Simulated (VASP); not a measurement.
Here is a VASP 6.6.1 calculation.

INCAR

```
SYSTEM = TbHg
PREC     = Accurate       ! precision mode
ENCUT    = 520            ! plane-wave cutoff, eV
EDIFF    = 1E-7           ! SCF threshold, eV
ISMEAR   = -1             ! smearing method
SIGMA    = 0.05           ! smearing width, eV
LREAL    = .FALSE.        ! projectors in reciprocal space
LASPH    = .TRUE.         ! aspherical terms in the spheres
NELM     = 100            ! most SCF steps
ALGO     = Normal         ! electronic algorithm
ISIF     = 2              ! what is computed and relaxed
LWAVE    = .FALSE.        ! write WAVECAR
LCHARG   = .TRUE.         ! write CHGCAR
ISPIN    = 2              ! spin polarisation
MAGMOM   = 0 6            ! initial moments
LORBIT   = 11             ! projections on sites
LMAXMIX  = 6              ! l up to which the mixer works
GGA      = PE             ! functional
LELF     = .TRUE.         ! ELF
LVHAR    = .TRUE.       
NBANDS   = 26             ! bands
```

The input KPOINTS:

```
Automatic mesh
0
G
  7 7 7
  0 0 0
```

File POSCAR:

```
TbHg
1.0
    3.6780000000      0.0000000000      0.0000000000
    0.0000000000      3.6780000000      0.0000000000
    0.0000000000      0.0000000000      3.6780000000
Hg Tb
1 1
Direct
   -0.0105870000      0.0016560000     -0.0026920000
    0.4974670000      0.5014430000      0.5025570000
```

Potentials or basis: VASP PAW PBE potentials, release 64 (Hg, Tb).

Command:

```console
$ cat potpaw_PBE.64/Hg/POTCAR potpaw_PBE.64/Tb/POTCAR > POTCAR
$ mpirun -np 1 vasp_std > vasp.out
```

Question: Predict the band gap on the k mesh.

Answer: None (metal or under the smearing width).

Question: What does it give for the net moment?

Answer: 5.97 μB per cell.

Forces on the atoms (eV/Å):
```
Hg   0.093 -0.002  0.061
Tb  -0.093  0.002 -0.061
```

Caveat: the magnetic or orbital state may not be the lowest; without U or exact exchange the f levels are misplaced, which can close gaps and shift moments and volumes. The run has no spin-orbit coupling, so splittings on Hg, Tb are missing.

Timing: the PBE single point behind this (2 atoms in its input) needed 27 min on one MPI rank of AMD EPYC 9R45 (Zen 5). The host was shared with other jobs, which can slow a run.
